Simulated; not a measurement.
All numbers below come from DFT PBE, scalar-relativistic, plane waves, PAW, and for the lanthanide a 4f-in-core norm-conserving potential. Cutoff 630 eV, Γ-centred meshes of about 0.25 Å⁻¹ or finer for metals and 0.3 Å⁻¹ for insulators (2π included), Gaussian smearing. No spin polarisation. Cell and atoms relax within the symmetry of the start, first on a coarse mesh.

One candidate of a structure search for DyCu was a random cell (P-6m2), with a guessed size:

```
Dy Cu
1.0
     3.72988    0.00000    0.00000
    -1.86494    3.23017    0.00000
     0.00000    0.00000    3.90662
Dy Cu
1 1
Direct
  0.33333 0.66667 0.50000
  0.00000 0.00000 0.00000
```

**Question.** Where does the relaxation end?

**Answer.** It goes from P-6m2 at 23.5 Å³/atom to P-6m2 at 23.3 Å³/atom, and is of the tungsten carbide type. Conventional cell: a = 3.796 Å, c = 3.730 Å. Around Dy lie 6 Cu at 2.88 Å and 8 Dy at 3.73–3.80 Å; around Cu lie 6 Dy at 2.88 Å.

```yaml
crystal:
  lattice:
    - [3.79590, 0.00000, 0.00000]
    - [-1.89795, 3.28735, 0.00000]
    - [0.00000, 0.00000, 3.72986]
  atoms:
    - { symbol: Dy, position: [0.00000, 0.00000, 0.50000] }
    - { symbol: Cu, position: [0.66667, 0.33333, 0.00000] }
```

**Question.** Compare it with the best structure found for DyCu at this level.

**Answer.** It lies 219 meV/atom above the lowest cell, into which a cell as deposited in COD also relaxes. That cell is of the caesium chloride type. Space group Pm-3m (No. 221), cubic, a = 3.462 Å. Dy has 8 Cu at 3.00 Å and 6 Dy at 3.46 Å; Cu is surrounded by 8 Dy at 3.00 Å and 6 Cu at 3.46 Å. Counting all near atoms (those within 1.25 times the shortest distance at each site; a plus sign parts nearer from farther groups), the guess's end has Dy 6, Cu 6 and the lowest cell has Dy 8+6, Cu 8+6. The lowest cell has 20.8 Å³/atom and no gap on its mesh; the guess's end has none either.

The guess's end is held by its symmetry and can be a saddle point. Forms with larger cells weren't tried and may lie lower. Some structure types and database cells were kept out of the candidates from the start, so a known form may be missing.

The lanthanide is trivalent by construction, without f bands, f moments or other valences.

Cost: 5 of the runs behind this (PBE cell relaxation; inputs of 2 atoms) took 18 s to 1.9 min of wall time each (median 38 s), on one thread of Arm Neoverse V2. Launch command: `dft run input.yaml --threads 1 --pin off --max-ram 2816MiB --backend cpu --events-out ev --progress --plain --runs-dir out`. The hosts were shared with other jobs. The program was a development build.
